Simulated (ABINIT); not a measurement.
Input of an ABINIT 10.8.3 (patched build) run:

File run.abi:

```
ndtset 2

pp_dirpath "./"
pseudos "Sc.LDA_PW-JTH.xml, S.LDA_PW-JTH.xml"

acell 3*1.0
rprim
     0.0000000000     4.8811625799     4.8811625799
     4.8811625799     0.0000000000     4.8811625799
     4.8811625799     4.8811625799     0.0000000000
ntypat 2
znucl 21 16
natom 2
typat 1 2
xcart
     4.8811625799     4.8811625799     4.8811625799
     0.0000000000     0.0000000000     0.0000000000

ecut 20.0
pawecutdg 40.0

ixc 2

occopt 3
tsmear 0.05 eV

nstep 100

iomode 3
prtwf 0
prteig 0
prtebands 0
prtden1 1

kptopt1 1
ngkpt1 9 9 9
nshiftk1 1
shiftk1 0.0 0.0 0.0
nband1 13
tolvrs1 1.0e-9

iscf2 -2
getden2 1
nband2 17
nbdbuf2 2
tolwfr2 1.0e-12
kptopt2 -9
ndivsm2 6
prteig2 1
prtvol2 -3
kptbounds2
     0.0000000000     0.0000000000     0.0000000000
     0.5000000000     0.0000000000     0.5000000000
     0.5000000000     0.2500000000     0.7500000000
     0.3750000000     0.3750000000     0.7500000000
     0.0000000000     0.0000000000     0.0000000000
     0.5000000000     0.5000000000     0.5000000000
     0.6250000000     0.2500000000     0.6250000000
     0.5000000000     0.2500000000     0.7500000000
     0.5000000000     0.5000000000     0.5000000000
     0.3750000000     0.3750000000     0.7500000000
```

Potentials or basis: JTH PAW LDA v2.0.

Command:

```console
$ abinit run.abi > log 2>&1
```

(1) Predict the pressure.

(2) Estimate the band gap on the k mesh.

## Answers

(1) -4.2 GPa.

(2) none (metal or under the smearing width).

Timing: the LDA-PZ band structure behind this (2 atoms in its input) took 76 s on one thread of Arm Neoverse V1. The host was shared with other jobs, which can slow a run.
